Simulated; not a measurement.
# YPb3 (Pm-3m): reference runs

How does YPb3 come out in PBE? The cell is run as given and disturbed.

All numbers are computed with an electronic-structure code; they aren't measurements. Logs are shortened: lines on timing, memory, paths and dates and some standing lists are left out, and cuts for length are marked.

## Step 1: Starting point

Symmetry: Pm-3m, No. 221, cubic system. Conventional cell: a = 4.814 Å, b = 4.814 Å, c = 4.814 Å, α = 90.00°, β = 90.00°, γ = 90.00°. Around Pb (site symmetry 4/mmm) lie 8 Pb at 3.40 Å and 4 Y at 3.40 Å. Y (site symmetry m-3m) is surrounded by 12 Pb at 3.40 Å.

## Step 2: Single point, PBE

input.yaml reads:

```yaml
crystal:
  lattice:
    - [4.814, 0.0, 0.0]
    - [0.0, 4.814, 0.0]
    - [0.0, 0.0, 4.814]
  atoms:
    - { symbol: Pb, position: [0.5, 0.5, 0.0] }
    - { symbol: Pb, position: [0.5, 0.0, 0.5] }
    - { symbol: Pb, position: [0.0, 0.5, 0.5] }
    - { symbol: "Y", position: [0.0, 0.0, 0.0] }
hamiltonian:
  xc: pbe
  pseudopotentials: { kind: paw }
kpoints:
  mp_grid: { grid: [6, 6, 6] }
scf:
  occupations: { method: fermi_dirac, width: 0.05 }
output:
  forces: true
  stress: true
  eigenvalues: true
  write_density: true
  write_potential: true
  elf: true
  volumetric_format: npy
```

Potentials or basis: built-in PAW.

Command:

```
$ dft run input.yaml --threads 2 --pin off --max-ram 5120MiB --backend cpu --events-out ev --progress --plain --runs-dir out
```

The log of the run:

```text
Warning: RAYON_NUM_THREADS=2 ignored (pool sized by the plan → 2); use --threads N
Engine: dft, x86_64-unknown-linux-gnu
Pseudopotentials: kind: paw
Pseudopotential: Pb, paw, valence charge 14, recommended cutoff 420 eV (normal), Pb.paw
Pseudopotential: Y, paw, valence charge 11, recommended cutoff 420 eV (normal), Y.paw
Functional definition: PBE
  parameter kappa = 0.804
  parameter beta = 0.06672455060314922
  exchange = pbe_x(kappa = kappa, mu = beta*pi^2/3)
  correlation = pbe_c(beta = beta)
Crystal: 4 atoms, lattice volume = 111.563 Å³
Basis set: ecut = 420 eV, 2109 PW (Γ), exchange–correlation on 72×72×72 points (8 copies of the dense FFT grid, shifted against one another)
Bands: 32, of which v1, the nominal top of the filled ones, is band 27 counted from 1 (26 counted from 0)
Symmetry: 48 space group operations
Space group: Pm-3m (ITA 221), of the structure as read, at distance tolerance 4.8e-5 Å
k-points: 20 of 216
Non-local potential: Pb, projectors of the file, l = 0: 2, l = 1: 2, l = 2: 2, l = 3: 2
Non-local potential: Y, projectors of the file, l = 0: 3, l = 1: 2, l = 2: 2, l = 3: 1
PAW form: soft (Blöchl's): semilocal exchange-correlation on the pseudo side does not see the compensation charge
PAW one-centre angular grid: Pb, 590 points (default); XC on 64 Gauss nodes
PAW one-centre angular grid: Y, 590 points (default); XC on 64 Gauss nodes
Initial density: superposition of atomic densities (neutral atoms: chi_scale 0, normalization atom), corrected by the library's trained network
Initial wavefunctions: pseudopotential atomic-orbital guess
Functional: x = pbe(κ = 0.804, μ = 0.2195149727645171), c = pbe(β = 0.06672455060314922)
SCF iter   1: F=—  HF=-39569.047478 eV  |F-HF|=—  |Δ(HF+E_count)|=         —  Δρ=1.17e-3  dr2=2.42e-3  ethr=1.77e-3  ⟨swp⟩=7.2  Hψ=2812  notcnv=0
preconditioner: auto → Kerker (q_TF=auto, 2.410 Å⁻¹)  [metal: Δε(μ)=0.104 eV  Ē_g=15.896 eV  σ=0.050 eV  W_gap=0.46  n_scr=26 (ndim 8)  ℏωp=25.1 eV  f_vac=0.000  D(μ)=2.59/eV (n_scr^D=18)]
SCF iter   2: F=—  HF=-39569.049162 eV  |F-HF|=—  |Δ(HF+E_count)|=   1.68e-3  Δρ=7.64e-4  dr2=8.63e-4  ethr=4.57e-6  ⟨swp⟩=2.6  Hψ=1418  notcnv=0  defer=2
SCF iter   3: F=—  HF=-39569.049128 eV  |F-HF|=—  |Δ(HF+E_count)|=   3.38e-5  Δρ=1.20e-4  dr2=2.12e-5  ethr=1.63e-6  ⟨swp⟩=2.0  Hψ=752  notcnv=0  defer=2
SCF iter   4: F=—  HF=-39569.049146 eV  |F-HF|=—  |Δ(HF+E_count)|=   1.72e-5  Δρ=6.55e-5  dr2=6.83e-6  ethr=4.00e-8  ⟨swp⟩=2.0  Hψ=983  notcnv=0  defer=2
SCF iter   5: F=—  HF=-39569.049145 eV  |F-HF|=—  |Δ(HF+E_count)|=   3.46e-7  Δρ=1.26e-5  dr2=3.31e-7  ethr=1.29e-8  ⟨swp⟩=2.9  Hψ=1188  notcnv=0  defer=2
SCF iter   6: F=-39569.049145 eV  HF=-39569.049145 eV  |F-HF|=1.51e-8  |Δ(HF+E_count)|=   5.11e-8  Δρ=6.16e-6  dr2=4.54e-8  ethr=1.89e-10  ⟨swp⟩=10.8  Hψ=4604  notcnv=0
SCF 1 converged in 6 iterations: F = -39569.049145 eV  dr2 = 4.54e-8
SCF converged after 6 iterations
Free energy (F): -39569.049145 eV
Harris-Foulkes:  -39569.049145 eV  (|F-HF|=1.51e-8)
Internal energy: -39569.028141 eV  (E = F + TS)
E sigma→0 (E₀):  -39569.038643 eV
Entropy (-TS):   -0.021004 eV (-5.251 meV/atom)
Fermi energy:    12.272184 eV
--- Per-component energies (eV) ---
  E_band       = -159.767419
  E_kinetic    = 1178.240770
  E_local      = -3475.799124  (includes V_loc(G=0)·N_el)
  E_nonlocal   = 1098.641580
  E_hartree    = 1351.666739
  E_xc         = -836.719744
  E_vxc        = -598.525899  (∫ρ·V_xc dr)
  E_paw        = -34046.880648  (= ΣΔE_a)
  E_vpaw       = -1065.667454  (= ΣTr[D̂ρ^β])
  E_aug_tail   = 0.000164  (compensation charges beyond the density's cutoff)
  E_ewald      = -4838.177878
  E_smearing   = -0.021004  (= −TS)
  E_closure    = 0.000000  (closes the sum)
  Σ components = -39569.049145   (vs F -39569.049145, Δ=0.00e0)
--- Forces (eV/Å), atoms counted from 1 ---
  atom   1  Pb     0.00000000    -0.00000000     0.00000000
  atom   2  Pb     0.00000000    -0.00000000    -0.00000000
  atom   3  Pb     0.00000000    -0.00000000    -0.00000000
  atom   4  Y      0.00000000     0.00000000     0.00000000
  max |Σ_I F_I| component: 1.41e-28 eV/Å
--- Stress (GPa, compression-positive) ---
        2.897058      -0.000000       0.000000
       -0.000000       2.897058       0.000000
       -0.000000       0.000000       2.897058
  P = ⅓ Tr σ = 2.8971 GPa (28.971 kbar)
--- Band table (eV; the first three rows and the last of 20) ---
  k-point 0: bands = ["-31.2778", "-11.2710", "-11.2710", "-11.2710", "-5.0026", "-5.0026", "-5.0026", "-4.9966", "-4.8100", "-4.8100", "-4.6947", "-4.6947", "-4.6947", "-4.6426", "-4.6426", "-4.4825", "-4.4729", "-4.4729", "-4.4729", "0.5919", "5.4502", "5.4502", "9.3655", "9.3655", "9.3655", "13.6299", "13.6299", "13.6299", "13.6479", "13.6479", "13.7949", "14.2108"]
  k-point 1: bands = ["-31.2777", "-11.2773", "-11.2717", "-11.2717", "-4.9971", "-4.9735", "-4.9708", "-4.9708", "-4.8046", "-4.7892", "-4.7002", "-4.6920", "-4.6920", "-4.6601", "-4.6421", "-4.5102", "-4.5102", "-4.4996", "-4.4729", "0.7784", "4.8152", "5.5202", "9.4659", "9.4659", "9.8617", "12.1941", "12.8813", "12.8813", "13.6365", "13.7315", "14.4666", "15.1810"]
  k-point 2: bands = ["-31.2774", "-11.2897", "-11.2732", "-11.2732", "-4.9855", "-4.9159", "-4.8828", "-4.8828", "-4.7927", "-4.7367", "-4.7120", "-4.7077", "-4.6902", "-4.6902", "-4.6419", "-4.6052", "-4.6052", "-4.5439", "-4.4729", "1.3103", "3.6244", "5.6773", "9.6750", "9.6750", "10.7879", "10.9921", "12.3303", "12.3303", "13.6498", "13.7473", "14.4035", "15.0967"]
  k-point 19: bands = ["-31.2767", "-11.2841", "-11.2841", "-11.2841", "-4.8981", "-4.8981", "-4.8981", "-4.8663", "-4.8331", "-4.8331", "-4.8331", "-4.6866", "-4.6866", "-4.6866", "-4.6475", "-4.6475", "-4.4947", "-4.4947", "-4.4947", "3.7980", "3.7980", "3.7980", "7.5391", "8.7428", "8.7428", "8.7428", "13.1440", "14.4200", "14.4200", "14.8589", "14.8589", "14.8589"]
```

Run time: 3.6 s. Hardware: 2 threads of AMD EPYC 7B13 (Zen 3), shared host; peak memory 0.47 GiB.

What came out:

- Free energy: -39569.0491 eV
- Pressure: 2.9 GPa
- Band gap on the k mesh: none (metal or under the smearing width)

Spin-orbit coupling is left out, which matters for the levels of Pb.

## Step 3: Single point, PBE (atoms moved at random, drawn with an rms of 0.05 Å)

input.yaml reads:

```yaml
crystal:
  lattice:
    - [4.814, 0.0, 0.0]
    - [0.0, 4.814, 0.0]
    - [0.0, 0.0, 4.814]
  atoms:
    - { symbol: Pb, position: [0.514181, 0.4982, 0.005773] }
    - { symbol: Pb, position: [0.499553, 0.000219, 0.491848] }
    - { symbol: Pb, position: [0.004184, 0.498798, 0.499603] }
    - { symbol: "Y", position: [0.002214, -0.0011, 0.004077] }
hamiltonian:
  xc: pbe
  pseudopotentials: { kind: paw }
kpoints:
  mp_grid: { grid: [6, 6, 6] }
scf:
  occupations: { method: fermi_dirac, width: 0.05 }
output:
  forces: true
  stress: true
  eigenvalues: true
```

Potentials or basis: built-in PAW.

Command:

```
$ dft run input.yaml --threads 2 --pin off --max-ram 5120MiB --backend cpu --events-out ev --progress --plain --runs-dir out
```

Wall time 13 s (2 threads of AMD EPYC 7B13 (Zen 3), shared host); peak memory 0.58 GiB.

Results (log left out):

```
Free energy            : -39569.0342 eV
Pressure               : 3.0 GPa
Largest force          : 0.265 eV/Å
Band gap on the k mesh : none (metal or under the smearing width)
```

Forces on the atoms (eV/Å):
```
Pb  -0.197  0.025 -0.176
Pb   0.052 -0.029  0.242
Pb   0.050  0.014  0.111
Y    0.095 -0.010 -0.177
```

Levels at points of the mesh, in eV from the Fermi level:
```
              k point  band 24  band 25  band 26  band 27  band 28  band 29
   (0.00, 0.00, 0.00)    -2.90    -2.90     1.33     1.33     1.36     1.36
  (0.00, 0.00, -0.50)    -2.49    -1.74    -0.84    -0.10    -0.07     0.89
  (0.00, -0.50, 0.00)    -2.49    -1.74    -0.84    -0.10    -0.07     0.89
 (0.00, -0.50, -0.50)    -1.34    -1.33    -1.15     0.20     0.21     0.34
  (-0.50, 0.00, 0.00)    -2.48    -1.73    -0.84    -0.10    -0.09     0.88
 (-0.50, 0.00, -0.50)    -1.35    -1.33    -1.15     0.20     0.21     0.35
 (-0.50, -0.50, 0.00)    -1.34    -1.33    -1.15     0.20     0.21     0.35
(-0.50, -0.50, -0.50)    -3.53    -3.53    -3.52     0.87     2.14     2.15
```
